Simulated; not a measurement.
Crystal: SiC (Moissanite 3C).

```
Si C
1.0
     0.00000    2.17900    2.17900
     2.17900    0.00000    2.17900
     2.17900    2.17900    0.00000
Si C
1 1
Direct
  0.00762 0.01057 0.98872
  0.74266 0.74757 0.74938
```

The cell isn't the ideal one: atoms moved at random, drawn with an rms of 0.1 Å.

- Program: an electronic-structure code
- Task: relaxation of the atoms
- Functional: RPBE
- Dispersion: D4
- Potentials or basis: built-in PAW earlier set
- Cutoff: 820 eV (not typed: the program's choice for these potentials)
- k mesh: 12 × 12 × 12
- Occupations: fermi-dirac, width 0.1 eV
- Spin: no spin polarisation

At the start: volume 10.35 Å³/atom.

Q: Where does the relaxation end?

A: Over 4 steps the energy falls by 17.9 meV/atom; space group F-43m (No. 216, to 0.05 Å).

The path:
| step | energy change (eV) | largest force (eV/Å) |
| --- | --- | --- |
| 1 | 0.0000 | 1.1491 |
| 2 | -0.0212 | 0.7361 |
| 3 | -0.0357 | 0.0049 |
| 4 | -0.0357 | 0.0039 |

Final structure:
```
CELL_PARAMETERS angstrom
0.00000 2.17900 2.17900
2.17900 0.00000 2.17900
2.17900 2.17900 0.00000
ATOMIC_POSITIONS crystal
Si 0.00015 0.00409 0.99406
C 0.75012 0.75406 0.74404
```

Caveat: the PAW data sets come from PBE, with cores solved anew for the run's functional, which leaves a small shift of forces and pressure; the thresholds are loose for stress.

Time and hardware: the RPBE+D4 relaxation behind this (2 atoms in its input) took 64 s of wall time on one thread of AMD EPYC 7B13 (Zen 3), with a peak memory of 0.95 GiB. The command was `dft run input.yaml --threads 1 --pin off --max-ram 2560MiB --backend cpu --events-out ev --progress --plain --runs-dir out`. The host was shared, so the time is rough. The program was a development build.
